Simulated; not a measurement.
**CrCl2 (Pnnm)**

All numbers are calculated (PBE+U, U_eff = 3.0 eV (Dudarev form) on Cr d, fully localised double counting, collinear spin, scalar-relativistic, 420 eV, PAW set soft_2, 3×3×6 mesh, Gaussian smearing of 0.05 eV) with a plane-wave PAW code.

```
CELL_PARAMETERS angstrom
5.97400 0.00000 0.00000
0.00000 6.62400 0.00000
0.00000 0.00000 3.48800
ATOMIC_POSITIONS crystal
Cr 0.00000 0.00000 0.00000
Cr 0.50000 0.50000 0.50000
Cl 0.27800 0.36200 0.00000
Cl 0.72200 0.63800 0.00000
Cl 0.77800 0.13800 0.50000
Cl 0.22200 0.86200 0.50000
```

The structure is that of a cell as deposited in COD, unrelaxed.

Cell and atoms stay fixed. Atoms count from 1 in the text and from 0 in parts of the program's output.

Two runs on this cell converged from different starts. The ends of their outputs, energies left out (λ are the eigenvalues of a shell's occupation matrix):

Run A:

```
Magnetization: 0.0000 μB (28.0000 up, 28.0000 down)
Absolute magnetization: 8.2598 μB (∫|ρ↑−ρ↓|, with the PAW one-centre terms)
Per-site moments (μB) at R_I (Å): [(3.40367, 0.97929), (-3.40367, 0.97929), (0.03697, 0.97929), (0.03697, 0.97929), (-0.03697, 0.97929), (-0.03697, 0.97929)]
Fermi energy:    5.610148 eV
--- Forces (eV/Å), atoms counted from 1 ---
  atom   1  Cr     0.00000000     0.00000000     0.00000000
  atom   2  Cr     0.00000000     0.00000000     0.00000000
  atom   3  Cl    -0.22114433    -0.10882638     0.00000000
  atom   4  Cl     0.22114433     0.10882638     0.00000000
  atom   5  Cl    -0.22115742     0.10882476     0.00000000
  atom   6  Cl     0.22115742    -0.10882476     0.00000000
--- Stress (GPa, compression-positive) ---
        3.070622       0.000005       0.000000
        0.000008       2.663702       0.000000
        0.000000       0.000000       3.495345
  P = ⅓ Tr σ = 3.0766 GPa (30.766 kbar)
--- Löwdin populations: 6 sites ---
  site symbol       q [e]    m [muB]
     0     Cr     13.0572     3.9291
     1     Cr     13.0572    -3.9291
     2     Cl      7.4053     0.0397
     3     Cl      7.4053     0.0397
     4     Cl      7.4053    -0.0397
     5     Cl      7.4053    -0.0397
--- Occupation matrices: 2 shells (run DFT+U table (all-electron-ortho-atomic); ε = 1.35e-2) ---
  Cr0 d_3D up     Tr n = 4.2391  λ = 0.290 0.976 0.990 0.992 0.992
  Cr0 d_3D dn     Tr n = 0.3713  λ = 0.034 0.039 0.048 0.067 0.185
  Cr1 d_3D up     Tr n = 0.3713  λ = 0.034 0.039 0.048 0.067 0.185
  Cr1 d_3D dn     Tr n = 4.2391  λ = 0.290 0.976 0.990 0.992 0.992
```

Run B:

```
Magnetization: 0.0000 μB (28.0000 up, 28.0000 down)
Absolute magnetization: 3.3016 μB (∫|ρ↑−ρ↓|, with the PAW one-centre terms)
Per-site moments (μB) at R_I (Å): [(0.01842, 0.97929), (-0.01842, 0.97929), (-0.00693, 0.97929), (-0.00693, 0.97929), (0.00693, 0.97929), (0.00693, 0.97929)]
Fermi energy:    5.863376 eV
--- Forces (eV/Å), atoms counted from 1 ---
  atom   1  Cr     0.00000000     0.00000000     0.00000000
  atom   2  Cr     0.00000000     0.00000000     0.00000000
  atom   3  Cl    -0.66151169    -0.61260257     0.00000000
  atom   4  Cl     0.66151169     0.61260257     0.00000000
  atom   5  Cl    -0.66151906     0.61260451     0.00000000
  atom   6  Cl     0.66151906    -0.61260451     0.00000000
--- Stress (GPa, compression-positive) ---
        1.103098      -0.000004       0.000000
        0.000000      -2.341662       0.000000
        0.000000       0.000000       5.204976
  P = ⅓ Tr σ = 1.3221 GPa (13.221 kbar)
--- Löwdin populations: 6 sites ---
  site symbol       q [e]    m [muB]
     0     Cr     13.0805     0.0233
     1     Cr     13.0805    -0.0233
     2     Cl      7.3938    -0.0093
     3     Cl      7.3938    -0.0093
     4     Cl      7.3938     0.0093
     5     Cl      7.3938     0.0093
--- Occupation matrices: 2 shells (run DFT+U table (all-electron-ortho-atomic); ε = 1.05e-2) ---
  Cr0 d_3D up     Tr n = 2.3345  λ = 0.050 0.112 0.195 0.987 0.990
  Cr0 d_3D dn     Tr n = 2.3169  λ = 0.054 0.095 0.195 0.985 0.986
  Cr1 d_3D up     Tr n = 2.3169  λ = 0.054 0.095 0.195 0.985 0.986
  Cr1 d_3D dn     Tr n = 2.3345  λ = 0.050 0.112 0.195 0.987 0.990
```

Task: Which run lies higher in energy, by how much, and why?

Result: Run B, by 696.2 meV/atom. Run B has 4 filled d spin orbitals, 0 more of one spin than of the other, a gap of 1.81 eV, no net moment on any site and yet an absolute magnetisation of 3.3 μB: the two spins hold equal charge in differently shaped orbitals; run A has 4 d electrons in filled orbitals, 4 of them unpaired, the high-spin filling, a gap of 2.33 eV. On Cr1, N↑ − N↓ is 0.02 in size in run B against 3.87 in run A: with fewer parallel spins, run B lacks part of the exchange energy behind Hund's first rule. With J = 0 the Hubbard energy is (U/2) Σ λ(1 − λ), a penalty on fractional natural occupations. The sums Σ λ(1 − λ) over the cell's shells are 1.17 for run A and 1.30 for run B, which at U/2 = 1.50 eV give 1.75 and 1.95 eV per cell. Of the difference of 4.18 eV per cell, the Hubbard term gives 0.19 eV and all other terms 3.99 eV, so the Hubbard term itself makes little of it, though U shapes both states. The other terms are taken on each state's own density, so they aren't the result of a run without U.

Every start opposed the Cr moments, so their parallel order wasn't tried.

In the lower state the fixed cell carries a pressure of 3.1 GPa (the cell is smaller than this level of theory would relax to) and forces up to 0.25 eV/Å; relaxing would change energies and could change the order of close states.

Run B started from: random orbitals: single harmonics, lower spin (2+2 electrons), moments Cr1 0.30; Cr2 -0.30 μB, occupations held for 12 iterations. Run A started from: random orbitals: single harmonics, high spin, moments Cr1 4.00; Cr2 -4.00 μB, occupations held until the density converged. At this level the cell was started in 11 ways. Run A holds the lowest state found for this cell, which doesn't make it the ground state. The value of U was drawn from a range and not derived for this compound; another value can change gaps, moments and the order of states. A gap on the mesh alone may shrink between mesh points.

Time and hardware: 11 timed runs behind this (inputs of 6 atoms) needed 2.6 to 27 s of wall time each (median 10 s), on 4 threads of Intel Xeon 6975P-C (Granite Rapids). Launch command: `dft run input.yaml --threads 4 --pin off --max-ram 6144MiB --backend cpu --events-out ev --progress --plain --runs-dir out`. The hosts were shared with other jobs. The program was a development build.
